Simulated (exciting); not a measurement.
# NbW (Cmmm) in exciting: reference runs

Reference runs on NbW: the cell as given.

Program: exciting sodium. These are calculated values, not measurements. Logs are shortened: lines on timing, memory, paths and dates and some standing lists are left out, and cuts for length are marked.

## Step 1: The structure

Symmetry: Cmmm, No. 65, orthorhombic system. Conventional cell: a = 3.235 Å, b = 4.547 Å, c = 4.598 Å, α = 90.00°, β = 90.00°, γ = 90.00°. Around W (site symmetry mmm) lie 4 W at 2.79 Å and 4 Nb at 2.81 Å. Nb (site symmetry mmm) is surrounded by 4 Nb at 2.79 Å and 4 W at 2.81 Å.

The cell comes from a database or a generator and needn't be the stable form of this composition.

## Step 2: Single point, PBEsol

File input.xml:

```xml
<input>
  <title>NbW</title>
  <structure speciespath="./" tshift="false">
    <crystal scale="1">
      <basevect>3.056498308459 -4.296532073481 0.000000000000</basevect>
      <basevect>3.056498308459 4.296532073481 0.000000000000</basevect>
      <basevect>0.000000000000 0.000000000000 8.689895500135</basevect>
    </crystal>
    <species speciesfile="W.xml" rmt="2.3">
      <atom coord="0.500000000000 0.500000000000 0.500000000000"/>
    </species>
    <species speciesfile="Nb.xml" rmt="2.3">
      <atom coord="0.000000000000 0.000000000000 0.000000000000"/>
    </species>
  </structure>
  <groundstate do="fromscratch" ngridk="10 10 6" rgkmax="9" gmaxvr="14" lmaxapw="10" lmaxmat="10" lmaxvr="8" xctype="GGA_PBE_SOL" stype="Fermi Dirac" swidth="0.00183747" nempty="18" ValenceRelativity="iora*" epsengy="1e-05" epspot="1e-05" maxscl="60" tforce="true" outputlevel="normal"/>
</input>
```

Potentials or basis: all-electron LAPW+lo, shipped species files, valence relativity iora*.

Launch:

```bash
$ OMP_NUM_THREADS=1 exciting_smp
```

INFO.OUT:

```text
================================================================================
EXCITING SODIUM started
[... 10 lines left out ...]

 Lattice vectors (cartesian) :
      3.0564983085     -4.2965320735      0.0000000000
      3.0564983085      4.2965320735      0.0000000000
      0.0000000000      0.0000000000      8.6898955001

 Reciprocal lattice vectors (cartesian) :
      1.0278404686     -0.7311926456      0.0000000000
      1.0278404686      0.7311926456     -0.0000000000
     -0.0000000000      0.0000000000      0.7230449787

 Unit cell volume                           :     228.2373769417
 Brillouin zone volume                      :       1.0868080275

 Species :    1 (W)
     parameters loaded from                 :    W.xml
     name                                   :    tungsten
     nuclear charge                         :     -74.00000000
     electronic charge                      :      74.00000000
     atomic mass                            :  335119.81910000
     muffin-tin radius                      :       2.30000000
     # of radial points in muffin-tin       :     450

     atomic positions (lattice) :
       1 :   0.50000000  0.50000000  0.50000000

 Species :    2 (Nb)
     parameters loaded from                 :    Nb.xml
     name                                   :    niobium
     nuclear charge                         :     -41.00000000
     electronic charge                      :      41.00000000
     atomic mass                            :  169357.97030000
     muffin-tin radius                      :       2.30000000
     # of radial points in muffin-tin       :     400

     atomic positions (lattice) :
       1 :   0.00000000  0.00000000  0.00000000

 Total number of atoms per unit cell        :       2

 Spin treatment                             :    spin-unpolarised

 Number of Bravais lattice symmetries       :       8
 Number of crystal symmetries               :       8

 k-point grid                               :      10   10    6
 Total number of k-points                   :     124
 k-point set is reduced with crystal symmetries

 R^MT_min * |G+k|_max (rgkmax)              :       9.00000000
 Species with R^MT_min                      :       1 (W)
 Maximum |G+k| for APW functions            :       3.91304348
 Maximum |G| for potential and density      :      14.00000000

 G-vector grid sizes                        :      24    24    40
 Total number of G-vectors                  :   10589

 Maximum angular momentum used for
     APW functions                          :      10
     computing H and O matrix elements      :      10
     potential and density                  :       8
     inner part of muffin-tin               :       2

 Total nuclear charge                       :    -115.00000000
 Total electronic charge                    :     115.00000000
 Total core charge                          :      74.00000000
 Total valence charge                       :      41.00000000

 Number of empty states                     :      18
 Total number of valence states             :      39

 Maximum Hamiltonian size                   :     293
 Maximum number of plane-waves              :     253
 Total number of local-orbitals             :      40

 Exchange-correlation type                  :      22
     PBEsol, Phys. Rev. Lett. 100, 136406 (2008)
     Generalised gradient approximation (GGA)

[... 20 lines left out ...]
+ SCF iteration number :    1                                                  +
++++++++++++++++++++++++++++++++++++++++++++++++++++++++++++++++++++++++++++++++
 Total energy                               :    -19964.25650433
 _______________________________________________________________
 Fermi energy                               :         0.50355326
 Kinetic energy                             :     22166.74213675
 Coulomb energy                             :    -41693.80866081
 Exchange energy                            :      -429.73512751
 Correlation energy                         :        -7.45485277

 DOS at Fermi energy (states/Ha/cell)       :        65.86984838

 Electron charges :
     core                                   :        74.00000000
     core leakage                           :         0.00001504
     valence                                :        41.00000000
     interstitial                           :         5.55018870
     charge in muffin-tin spheres :
                  atom     1     W          :        71.39064070
                  atom     2    Nb          :        38.05917059
     total charge in muffin-tins            :       109.44981130
     total charge                           :       115.00000000

++++++++++++++++++++++++++++++++++++++++++++++++++++++++++++++++++++++++++++++++
+ SCF iteration number :    2                                                  +
++++++++++++++++++++++++++++++++++++++++++++++++++++++++++++++++++++++++++++++++
 Total energy                               :    -19965.79864797
 _______________________________________________________________
 Fermi energy                               :         0.49434914
 Kinetic energy                             :     22169.24554740
 Coulomb energy                             :    -41697.66600798
 Exchange energy                            :      -429.92278728
 Correlation energy                         :        -7.45540012

 DOS at Fermi energy (states/Ha/cell)       :        36.54717244

 Electron charges :
     core                                   :        74.00000000
     core leakage                           :         0.00001448
     valence                                :        41.00000000
     interstitial                           :         5.45007502
     charge in muffin-tin spheres :
                  atom     1     W          :        70.95677875
                  atom     2    Nb          :        38.59314623
     total charge in muffin-tins            :       109.54992498
     total charge                           :       115.00000000
[... 383 lines left out ...]
++++++++++++++++++++++++++++++++++++++++++++++++++++++++++++++++++++++++++++++++
+ SCF iteration number :   16                                                  +
++++++++++++++++++++++++++++++++++++++++++++++++++++++++++++++++++++++++++++++++
 Total energy                               :    -19979.79125151
 _______________________________________________________________
 Fermi energy                               :         0.48976213
 Kinetic energy                             :     22158.46176360
 Coulomb energy                             :    -41700.67674253
 Exchange energy                            :      -430.11988813
 Correlation energy                         :        -7.45638445

 DOS at Fermi energy (states/Ha/cell)       :        41.61562061

 Electron charges :
     core                                   :        74.00000000
     core leakage                           :         0.00001424
     valence                                :        41.00000000
     interstitial                           :         5.27478159
     charge in muffin-tin spheres :
                  atom     1     W          :        71.25193883
                  atom     2    Nb          :        38.47327958
     total charge in muffin-tins            :       109.72521841
     total charge                           :       115.00000000

 RMS change in effective potential (target) :  0.320711E-08  ( 0.100000E-04)
 Absolute change in total energy   (target) :  0.203574E-06  ( 0.100000E-04)
 Charge distance                   (target) :  0.342431E-09  ( 0.100000E-04)
 Abs. change in max-nonIBS-force   (target) :   0.00000      ( 0.500000E-04)

++++++++++++++++++++++++++++++++++++++++++++++++++++++++++++++++++++++++++++++++
| Convergency criteria checked for the last 2 iterations                       +
| Convergence targets achieved. Performing final SCF iteration                 +
++++++++++++++++++++++++++++++++++++++++++++++++++++++++++++++++++++++++++++++++
 Total energy                               :    -19979.79125354
 _______________________________________________________________
 Fermi energy                               :         0.48976213
 Kinetic energy                             :     22158.46176264
 Coulomb energy                             :    -41700.67674356
 Exchange energy                            :      -430.11988818
 Correlation energy                         :        -7.45638445

 DOS at Fermi energy (states/Ha/cell)       :        41.61562156

 Electron charges :
     core                                   :        74.00000000
     core leakage                           :         0.00001424
     valence                                :        41.00000000
     interstitial                           :         5.27478158
     charge in muffin-tin spheres :
                  atom     1     W          :        71.25193884
                  atom     2    Nb          :        38.47327958
     total charge in muffin-tins            :       109.72521842
     total charge                           :       115.00000000

++++++++++++++++++++++++++++++++++++++++++++++++++++++++++++++++++++++++++++++++
+ Self-consistent loop stopped                                                 +
++++++++++++++++++++++++++++++++++++++++++++++++++++++++++++++++++++++++++++++++
 STATE.OUT is written

--------------------------------------------------------------------------------
- Writing atomic positions and forces                                          -
--------------------------------------------------------------------------------

 Atomic positions (lattice) :
 atom     1   W  :     0.50000000    0.50000000    0.50000000
 atom     2  Nb  :     0.00000000    0.00000000    0.00000000

 Total atomic forces including IBS (cartesian) :
 atom     1   W  :     0.00000000    0.00000000    0.00000000
 atom     2  Nb  :     0.00000000    0.00000000    0.00000000

 Atomic force components including IBS (cartesian) :
 atom     1   W  :     0.00000000    0.00000000    0.00000000   HF force
                 :     0.00000000    0.00000000    0.00000000   core correction
                 :     0.00000000    0.00000000    0.00000000   IBS correction
 atom     2  Nb  :     0.00000000    0.00000000    0.00000000   HF force
                 :     0.00000000    0.00000000    0.00000000   core correction
                 :     0.00000000    0.00000000    0.00000000   IBS correction

********************************************************************************
[... 7 lines left out ...]
| EXCITING SODIUM stopped                                                      =
================================================================================
```

It took 1.9 min on 1 thread of Intel Xeon 6975P-C (Granite Rapids), shared host; peak memory 0.13 GiB.

Results:

- Free energy: -543677.8299 eV
- Band gap on the k mesh: none (metal or under the smearing width)
- All electrons inside the program's atomic spheres: W 71.25; Nb 38.47 (radii W 2.3, Nb 2.3 bohr)

Caveat: the log's total energy holds no entropy term; the free energy is that total less TS from the occupations. The run has no spin-orbit coupling, so splittings on W are missing.
